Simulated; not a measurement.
Input and command of a plane-wave DFT calculation:

```yaml
crystal:
  lattice:
    - [5.9136804081, 0.0, 0.0]
    - [0.0, 5.9136804081, 0.0]
    - [0.0, 0.0, 23.2724052775]
  atoms:
    - { symbol: Ta, position: [0.25, 0.25, 0.3652394284] }
    - { symbol: Ta, position: [0.25, 0.75, 0.3652394284] }
    - { symbol: Ta, position: [0.75, 0.25, 0.3652394284] }
    - { symbol: Ta, position: [0.75, 0.75, 0.3652394284] }
    - { symbol: Ta, position: [0.5, 0.5, 0.4550798095] }
    - { symbol: Ta, position: [0.5, 0.0, 0.4550798095] }
    - { symbol: Ta, position: [0.0, 0.5, 0.4550798095] }
    - { symbol: Ta, position: [0.0, 0.0, 0.4550798095] }
    - { symbol: Ta, position: [0.75, 0.75, 0.5449201905] }
    - { symbol: Ta, position: [0.75, 0.25, 0.5449201905] }
    - { symbol: Ta, position: [0.25, 0.75, 0.5449201905] }
    - { symbol: Ta, position: [0.25, 0.25, 0.5449201905] }
    - { symbol: Ta, position: [0.0, 0.0, 0.6347605716] }
    - { symbol: Ta, position: [0.0, 0.5, 0.6347605716] }
    - { symbol: Ta, position: [0.5, 0.0, 0.6347605716] }
    - { symbol: Ta, position: [0.5, 0.5, 0.6347605716] }
basis:
  ecutwfc: 420
kpoints:
  mp_grid: { grid: [5, 5, 1] }
hamiltonian:
  xc: pbe
  dispersion: d3bj
scf:
  occupations: { method: gaussian, width: 0.1 }
output:
  forces: true
  eigenvalues: true
  write_density: true
  write_potential: true
  elf: true
  volumetric_format: npy
relax:
  adjacent_minimum: "off"
  f_tol: 0.03
  max_steps: 70
  constraints: [{ sites: [0, 1, 2, 3, 4, 5, 6, 7] }]
efield:
  axis: 3
  dipole_correction: true
  ramp_width: 0.04
```

```bash
dft run input.yaml --threads 2 --pin off --max-ram 5120MiB --backend cpu --events-out ev --progress --plain --runs-dir out
```

Processor: Intel(R) Xeon(R) 6975P-C (Granite Rapids), 2 threads, on a host shared with other jobs.

Problem. Estimate time, memory and problem size.

Solution. About 97 s on 2 threads of Intel(R) Xeon(R) 6975P-C (Granite Rapids), with other jobs on the host, peak memory 1.5 GiB. It solves 125 bands at 6 k points (the mesh reduced by symmetry) with about 15809 plane waves, in 35 SCF iterations over 5 ionic steps.
